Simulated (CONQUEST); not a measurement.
# HfN (P1) in CONQUEST: convergence with k mesh

Aim: find how far k mesh must go before the results for HfN settle, at PBE. This setting moves, with any that are tied to it; all else stays.

Program: CONQUEST 1.3. These are calculated values, not measurements. Logs are shortened: lines on timing, memory, paths and dates and some standing lists are left out, and cuts for length are marked.

## 1. The cell of the first run

The typed cell holds 4 atoms: a = 3.190 Å, b = 3.190 Å, c = 4.512 Å, α = 90.00°, β = 90.00°, γ = 90.00°.

The cell isn't the ideal one: atoms moved at random.

## 2. With k mesh 1 × 1 × 1

Conquest_input reads:

```
IO.Title HfN
IO.Coordinates coords.dat
IO.FractionalAtomicCoords T
IO.Iprint 2
IO.Iprint_init 1
General.NumberOfSpecies 2
General.PseudopotentialType hamann
AtomMove.TypeOfRun static
AtomMove.FullStress T
Grid.GridCutoff 150
DM.SolutionMethod diagon
Diag.MPMesh T
Diag.GammaCentred T
Diag.MPMeshX 1
Diag.MPMeshY 1
Diag.MPMeshZ 1
Diag.kT 0.00183747
minE.SCTolerance 1e-6
SC.MaxIters 100
IO.AtomChargeOutput T
%block ChemicalSpeciesLabel
1 178.490 Hf
2 14.010 N
%endblock
```

coords.dat reads:

```
    6.0291065663     0.0000000000     0.0000000000
    0.0000000000     6.0291065663     0.0000000000
    0.0000000000     0.0000000000     8.5264442743
4
  0.4755970000   0.5342950000   0.5224110000 1 T T T
  0.9755970000   0.0342950000   0.0224110000 1 T T T
  0.0229990000   0.9838230000   0.5033500000 2 T T T
  0.5229990000   0.4838230000   0.0033500000 2 T T T
```

Potentials or basis: PseudoDojo NC PBE, SZP, grid cutoff 150 Ha.

Launch:

```bash
$ OMP_NUM_THREADS=1 Conquest
```

Output:

```text
Simulation cell dimensions:     6.0291 a0 x     6.0291 a0 x     8.5264 a0

      Atomic coordinates (a0)
         Atom         X         Y         Z  Species
            1    2.8674    3.2213    4.4543        1
            2    5.8820    0.2068    0.1911        1
            3    0.1387    5.9316    4.2918        2
            4    3.1532    2.9170    0.0286        2

         Monkhorst-Pack mesh:   1 x   1 x   1 gamma-centred
        This calculation includes non-local pseudopotentials,
         with a maximum core radius of      8.28664387

    Job title: HfN
    Job to be run: static calculation

[... 5 lines left out ...]
      Using Fermi-Dirac smearing

    Integration grid size:     36 x   36 x   48

    Integration grid spacing:  0.167 a0 x 0.167 a0 x 0.178 a0

    Number of species:  2
    --------------------------------------------------------
    |   #  mass (au)  Charge (e)  SF Rad (a0)  NSF  Label  |
    --------------------------------------------------------
    |   1    178.490      12.000        8.526   13  Hf     |
    |   2     14.010       5.000        5.684    9  N      |
    --------------------------------------------------------
          SCF tolerance:                 0.00000100
          SCF iterations:               100

    The functional used will be GGA PBE96

           radial cut-off to be used is taken to be max PAO cut-off radius for this species:    8.286644

           greatest ang. mom. for making density from PAOs:  2

           radial cut-off to be used is taken to be max PAO cut-off radius for this species:    5.483972

           greatest ang. mom. for making density from PAOs:  2
    Minimum blocs/proc is      972. Maximum blocs/proc is      972
    set_atom_dens: In set_atomic_density, electrons :      34.000000000000
 matrix_size & matrix_size_padH =           44          44

    Screened ion int: energy:     -88.957697560245 Ha

    new_SC_potl: Starting.  Tolerance:  0.10000E-05

    PulayMixSC: Starting Pulay mixing, A_up =  0.500 A_dn =  0.500
    PulayMixSC: Spin non-polarised calculation.
          Harris-Foulkes Energy            :      -133.480660156024641 Ha
          (TS=0 as O(N) or entropic contribution is negligible)
          DFT Total Energy                 :      -132.346927269429614 Ha
          Total number of electrons        :        33.999999999999567
    PulayMixSC: Pulay iteration     1 residual:              0.14557E-01
          Harris-Foulkes Energy            :      -133.430994987816518 Ha
          GroundState Energy (E-(1/2)TS)   :      -133.430999884607104 Ha
          Free Energy (E-TS)               :      -133.431004781397689 Ha
          DFT Total Energy                 :      -131.350600348021715 Ha
          Total number of electrons        :        34.000020966514704
    PulayMixSC: Pulay iteration     2 residual:              0.19490E-01
          Harris-Foulkes Energy            :      -133.124781295901073 Ha
          (TS=0 as O(N) or entropic contribution is negligible)
          DFT Total Energy                 :      -132.963617123483374 Ha
          Total number of electrons        :        34.000023469505656
    PulayMixSC: Pulay iteration     3 residual:              0.54546E-02
          Harris-Foulkes Energy            :      -133.083759197095333 Ha
          GroundState Energy (E-(1/2)TS)   :      -133.083779209113544 Ha
          Free Energy (E-TS)               :      -133.083799221131727 Ha
          DFT Total Energy                 :      -133.081895821907921 Ha
          Total number of electrons        :        34.000032326799932
    PulayMixSC: Pulay iteration     4 residual:              0.14485E-02
          Harris-Foulkes Energy            :      -133.083451300120828 Ha
          GroundState Energy (E-(1/2)TS)   :      -133.083477507888489 Ha
          Free Energy (E-TS)               :      -133.083503715656178 Ha
          DFT Total Energy                 :      -133.079633012294153 Ha
          Total number of electrons        :        34.000035013695189
    PulayMixSC: Pulay iteration     5 residual:              0.83721E-03
          Harris-Foulkes Energy            :      -133.082599481065301 Ha
          GroundState Energy (E-(1/2)TS)   :      -133.082665334654081 Ha
          Free Energy (E-TS)               :      -133.082731188242860 Ha
          DFT Total Energy                 :      -133.082574689253761 Ha
          Total number of electrons        :        34.000036906458561
    PulayMixSC: Pulay iteration     6 residual:              0.10335E-03
          Harris-Foulkes Energy            :      -133.082608083165468 Ha
          GroundState Energy (E-(1/2)TS)   :      -133.082666105752509 Ha
          Free Energy (E-TS)               :      -133.082724128339549 Ha
          DFT Total Energy                 :      -133.082604893765108 Ha
          Total number of electrons        :        34.000036480155075
    PulayMixSC: Pulay iteration     7 residual:              0.30149E-04
          Harris-Foulkes Energy            :      -133.082605517850567 Ha
          GroundState Energy (E-(1/2)TS)   :      -133.082664369053106 Ha
          Free Energy (E-TS)               :      -133.082723220255644 Ha
          DFT Total Energy                 :      -133.082605472124499 Ha
          Total number of electrons        :        34.000037545687888
    PulayMixSC: Pulay iteration     8 residual:              0.42724E-05
          Harris-Foulkes Energy            :      -133.082605681102990 Ha
          GroundState Energy (E-(1/2)TS)   :      -133.082664290038650 Ha
          Free Energy (E-TS)               :      -133.082722898974282 Ha
          DFT Total Energy                 :      -133.082605680655263 Ha
          Total number of electrons        :        34.000037662912980
    PulayMixSC: Pulay iteration     9 residual:              0.10474E-05
          Harris-Foulkes Energy            :      -133.082605266584494 Ha
          GroundState Energy (E-(1/2)TS)   :      -133.082663865470636 Ha
          Free Energy (E-TS)               :      -133.082722464356777 Ha
          DFT Total Energy                 :      -133.082605266582789 Ha
          Total number of electrons        :        34.000036681888737
    PulayMixSC: Pulay iteration    10 residual:              0.91762E-07
    PulayMixSC: Reached SCF tolerance of  0.91762E-07 after     10 iterations
      | Number of electrons      =        34.000037
      |* band energy as 2Tr[K.H] =       -33.843250547410172 Ha
      |  screened ion-ion energy =       -88.957697560245236 Ha
      |  Ha correction           =        -0.822727229798055 Ha
      |  XC correction           =        -9.458930115192896 Ha
      | GS Energy as E-(1/2)TS   =      -133.082663865470636 Ha
      | Free Energy as E-TS      =      -133.082722464356777 Ha
      |* Harris-Foulkes energy   =      -133.082605266584494 Ha
      |* DFT total energy        =      -133.082605266582789 Ha
      |  estimated accuracy      =        -0.000000000001705 Ha

    force: Forces on atoms (Ha/a0)
    force:  Atom   X              Y              Z
    force:     1  -0.1723123499   0.1841041163   0.1138540878
    force:     2  -0.1723123499   0.1841041163   0.1138540878
    force:     3   0.1703527000  -0.1838105676  -0.1140494434
    force:     4   0.1703527000  -0.1838105676  -0.1140494434

    force: Maximum force :        0.18410412(Ha/a0) on atom         2 in y direction
    force: Force Residual:        0.27600930 Ha/a0
    force: Total stress:        -85.64161566    20.23320821    23.76885220 GPa
                            20.23320821   -94.24902614   -25.03514531
                            23.76885220   -25.03514531   -44.97225733
    force: Average pressure:     74.95429971 GPa

    force: Finished force
    get_E_and_F: Change in energy during last step of electronic optimisation:  0.41452E-06

    BIBLIOGRAPHY: Please consider citing the following references in the conquest.bib file

    CONQUEST:         Bowler2002pt, Miyazaki2004, Nakata2020
    Basis:            Bowler2019
    DM:               Bowler:2006xr
    Pseudopotentials: Hamann2013, Bowler2019
    XC functional:    Perdew1996
```

Wall time 20 s (1 thread of AMD EPYC 9B45 (Zen 5), shared host); peak memory 0.65 GiB.

What came out:

- Free energy: -3621.3654 eV
- Pressure: 75.0 GPa
- Largest force: 14.227 eV/Å
- Band gap on the k mesh: 0.61 eV
- Mulliken charges: Hf +0.79; N -0.79 e

## 3. With k mesh 2 × 2 × 2

Conquest_input, as its differences from that of step 2:

```diff
@@ -13,5 +13,5 @@
 Diag.GammaCentred T
-Diag.MPMeshX 1
-Diag.MPMeshY 1
-Diag.MPMeshZ 1
+Diag.MPMeshX 2
+Diag.MPMeshY 2
+Diag.MPMeshZ 2
 Diag.kT 0.00183747
```

coords.dat is that of step 2.

Potentials or basis: PseudoDojo NC PBE, SZP, grid cutoff 150 Ha.

Launch:

```bash
$ OMP_NUM_THREADS=1 Conquest
```

It took 19 s on 1 thread of AMD EPYC 9B45 (Zen 5), shared host; peak memory 0.65 GiB.

Results:

```yaml
Free_energy: -3638.7589 eV
Pressure: 18.8 GPa
Largest_force: 4.503 eV/Å
Band_gap_on_the_k_mesh: none (metal or under the smearing width)
Mulliken_charges: Hf +0.78; N -0.78 e
```

## 4. With k mesh 3 × 3 × 2

Conquest_input, as its differences from that of step 3:

```diff
@@ -13,4 +13,4 @@
 Diag.GammaCentred T
-Diag.MPMeshX 2
-Diag.MPMeshY 2
+Diag.MPMeshX 3
+Diag.MPMeshY 3
 Diag.MPMeshZ 2
```

coords.dat is that of step 3.

Launch:

```bash
$ OMP_NUM_THREADS=1 Conquest
```

Wall time 20 s (1 thread of AMD EPYC 9B45 (Zen 5), shared host); peak memory 0.65 GiB.

What came out:

```
Free energy            : -3638.5989 eV
Pressure               : 19.7 GPa
Largest force          : 3.643 eV/Å
Band gap on the k mesh : none (metal or under the smearing width)
Mulliken charges       : Hf +0.77; N -0.77 e
```

## 5. With k mesh 4 × 4 × 3

Conquest_input, as its differences from that of step 4:

```diff
@@ -13,5 +13,5 @@
 Diag.GammaCentred T
-Diag.MPMeshX 3
-Diag.MPMeshY 3
-Diag.MPMeshZ 2
+Diag.MPMeshX 4
+Diag.MPMeshY 4
+Diag.MPMeshZ 3
 Diag.kT 0.00183747
```

coords.dat is that of step 4.

Launch:

```bash
$ OMP_NUM_THREADS=1 Conquest
```

It took 24 s on 1 thread of AMD EPYC 9B45 (Zen 5), shared host; peak memory 0.65 GiB.

What came out:

- Free energy: -3638.8307 eV
- Pressure: 19.0 GPa
- Largest force: 2.885 eV/Å
- Band gap on the k mesh: none (metal or under the smearing width)
- Mulliken charges: Hf +0.77; N -0.77 e

## 6. With k mesh 5 × 5 × 4

Conquest_input, as its differences from that of step 5:

```diff
@@ -13,5 +13,5 @@
 Diag.GammaCentred T
-Diag.MPMeshX 4
-Diag.MPMeshY 4
-Diag.MPMeshZ 3
+Diag.MPMeshX 5
+Diag.MPMeshY 5
+Diag.MPMeshZ 4
 Diag.kT 0.00183747
```

coords.dat is that of step 5.

Potentials or basis: PseudoDojo NC PBE, SZP, grid cutoff 150 Ha.

Launch:

```bash
$ OMP_NUM_THREADS=1 Conquest
```

Wall time 27 s (1 thread of AMD EPYC 9B45 (Zen 5), shared host); peak memory 0.65 GiB.

It converged, with:

| Item | Value |
| --- | --- |
| Free energy | -3639.0803 eV |
| Pressure | 18.0 GPa |
| Largest force | 3.002 eV/Å |
| Band gap on the k mesh | none (metal or under the smearing width) |
| Mulliken charges | Hf +0.77; N -0.77 e |

## 7. With k mesh 6 × 6 × 4

Conquest_input, as its differences from that of step 6:

```diff
@@ -13,4 +13,4 @@
 Diag.GammaCentred T
-Diag.MPMeshX 5
-Diag.MPMeshY 5
+Diag.MPMeshX 6
+Diag.MPMeshY 6
 Diag.MPMeshZ 4
```

coords.dat is that of step 6.

Launch:

```bash
$ OMP_NUM_THREADS=1 Conquest
```

It took 31 s on 1 thread of AMD EPYC 9B45 (Zen 5), shared host; peak memory 0.65 GiB.

Results (log left out):

* Free energy: -3639.0375 eV
* Pressure: 18.2 GPa
* Largest force: 2.944 eV/Å
* Band gap on the k mesh: none (metal or under the smearing width)
* Mulliken charges: Hf +0.77; N -0.77 e

## 8. With k mesh 7 × 7 × 5

Conquest_input, as its differences from that of step 7:

```diff
@@ -13,5 +13,5 @@
 Diag.GammaCentred T
-Diag.MPMeshX 6
-Diag.MPMeshY 6
-Diag.MPMeshZ 4
+Diag.MPMeshX 7
+Diag.MPMeshY 7
+Diag.MPMeshZ 5
 Diag.kT 0.00183747
```

coords.dat is that of step 7.

Launch:

```bash
$ OMP_NUM_THREADS=1 Conquest
```

Wall time 33 s (1 thread of AMD EPYC 9B45 (Zen 5), shared host); peak memory 0.65 GiB.

It converged, with:

| Property | Result |
| --- | --- |
| Free energy | -3638.9877 eV |
| Pressure | 18.4 GPa |
| Largest force | 3.134 eV/Å |
| Band gap on the k mesh | none (metal or under the smearing width) |
| Mulliken charges | Hf +0.77; N -0.77 e |

## 9. With k mesh 8 × 8 × 6

Conquest_input, as its differences from that of step 8:

```diff
@@ -13,5 +13,5 @@
 Diag.GammaCentred T
-Diag.MPMeshX 7
-Diag.MPMeshY 7
-Diag.MPMeshZ 5
+Diag.MPMeshX 8
+Diag.MPMeshY 8
+Diag.MPMeshZ 6
 Diag.kT 0.00183747
```

coords.dat is that of step 8.

Potentials or basis: PseudoDojo NC PBE, SZP, grid cutoff 150 Ha.

Launch:

```bash
$ OMP_NUM_THREADS=1 Conquest
```

Run time: 54 s. Hardware: 1 thread of AMD EPYC 9B45 (Zen 5), shared host; peak memory 0.65 GiB.

It converged, with:

| Quantity | Value |
| --- | --- |
| Free energy | -3639.0022 eV |
| Pressure | 18.3 GPa |
| Largest force | 2.956 eV/Å |
| Band gap on the k mesh | none (metal or under the smearing width) |
| Mulliken charges | Hf +0.77; N -0.77 e |

## 10. With k mesh 10 × 10 × 7

Conquest_input, as its differences from that of step 9:

```diff
@@ -13,5 +13,5 @@
 Diag.GammaCentred T
-Diag.MPMeshX 8
-Diag.MPMeshY 8
-Diag.MPMeshZ 6
+Diag.MPMeshX 10
+Diag.MPMeshY 10
+Diag.MPMeshZ 7
 Diag.kT 0.00183747
```

coords.dat is that of step 9.

Launch:

```bash
$ OMP_NUM_THREADS=1 Conquest
```

Run time: 69 s. Hardware: 1 thread of AMD EPYC 9B45 (Zen 5), shared host; peak memory 0.65 GiB.

The run converged. Its results:

* Free energy: -3639.0052 eV
* Pressure: 18.3 GPa
* Largest force: 3.062 eV/Å
* Band gap on the k mesh: none (metal or under the smearing width)
* Mulliken charges: Hf +0.77; N -0.77 e

## 11. With k mesh 12 × 12 × 9

Conquest_input, as its differences from that of step 10:

```diff
@@ -13,5 +13,5 @@
 Diag.GammaCentred T
-Diag.MPMeshX 10
-Diag.MPMeshY 10
-Diag.MPMeshZ 7
+Diag.MPMeshX 12
+Diag.MPMeshY 12
+Diag.MPMeshZ 9
 Diag.kT 0.00183747
```

coords.dat is that of step 10.

Launch:

```bash
$ OMP_NUM_THREADS=1 Conquest
```

Run time: 1.8 min. Hardware: 1 thread of AMD EPYC 9B45 (Zen 5), shared host; peak memory 0.65 GiB.

Results (log left out):

```
Free energy            : -3639.0060 eV
Pressure               : 18.3 GPa
Largest force          : 3.041 eV/Å
Band gap on the k mesh : none (metal or under the smearing width)
Mulliken charges       : Hf +0.77; N -0.77 e
```

## 12. Summary

| k mesh | energy less the tightest run, at zero smearing (meV/atom) | pressure (GPa) | largest force (eV/Å) | gap on the mesh (eV) | SCF cycles | CPU time (s) | peak memory (GiB) |
| --- | --- | --- | --- | --- | --- | --- | --- |
| 1 × 1 × 1 | 4409.42 | 74.95 | 14.227 | 0.610 | 10 | 20 | 0.65 |
| 2 × 2 × 2 | 62.70 | 18.76 | 4.503 | 0.000 | 7 | 19 | 0.65 |
| 3 × 3 × 2 | 103.07 | 19.72 | 3.643 | 0.000 | 7 | 20 | 0.65 |
| 4 × 4 × 3 | 43.64 | 18.98 | 2.885 | 0.000 | 8 | 24 | 0.65 |
| 5 × 5 × 4 | -19.07 | 17.98 | 3.002 | 0.000 | 8 | 27 | 0.65 |
| 6 × 6 × 4 | -7.80 | 18.18 | 2.944 | 0.000 | 7 | 31 | 0.65 |
| 7 × 7 × 5 | 4.40 | 18.37 | 3.134 | 0.000 | 7 | 33 | 0.65 |
| 8 × 8 × 6 | 0.97 | 18.32 | 2.956 | 0.000 | 8 | 54 | 0.65 |
| 10 × 10 × 7 | 0.21 | 18.32 | 3.062 | 0.000 | 7 | 69 | 0.65 |
| 12 × 12 × 9 | 0.00 | 18.32 | 3.041 | 0.000 | 7 | 110 | 0.65 |

Against the tightest run, the energy stays within 1 meV/atom from 8 × 8 × 6 on; the pressure stays within 0.1 GPa from 7 × 7 × 5 on; the gap on the mesh stays within 0.01 eV from 2 × 2 × 2 on. Not settled before the last step: the largest force (to 0.005 eV/Å). Meshes of other sizes hit other points, so gaps and Fermi surfaces needn't settle smoothly. The tightest run that finished is the yardstick and may itself not be fully converged.

Caveats: the atomic basis is small; the basis of atomic orbitals isn't converged, which shifts pressures, moduli and gaps.
